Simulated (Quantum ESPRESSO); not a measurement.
The system is CdS (Greenockite).

```
CELL_PARAMETERS angstrom
4.15000 0.00000 0.00000
-2.07500 3.59401 0.00000
0.00000 0.00000 6.73700
ATOMIC_POSITIONS crystal
Cd 0.66667 0.33333 0.50000
Cd 0.33333 0.66667 0.00000
S 0.66667 0.33333 0.87500
S 0.33333 0.66667 0.37500
```

Base run:

- Program: Quantum ESPRESSO 7.5
- Functional: PBEsol
- Potentials or basis: PseudoDojo 0.4.1 SR PBEsol standard
- Cutoff: 1388 eV
- Density cutoff: 5551 eV
- k mesh: 7 × 7 × 4
- Occupations: fermi-dirac, width 0.05 eV
- Spin: no spin polarisation

Its results: band gap on the k mesh 1.06 eV, direct; largest force 0.065 eV/Å.

**Question.** The run is repeated on the same cell with these changes: functional from PBEsol to PBE; potentials or basis from PseudoDojo 0.4.1 SR PBEsol standard to PseudoDojo 0.4.1 SR PBE standard. What comes out?

**Answer.** Band gap on the k mesh 1.20 eV, direct; largest force 0.068 eV/Å.

Caveats: some levels on the path didn't converge (some runs).

Wall times with 4 atoms in the input: PBE band structure, 11 min; PBEsol band structure, 11 min. They ran on one thread of Arm Neoverse V1. The times give a sense of scale, and aren't a controlled comparison. The hosts were shared, so the times are rough.
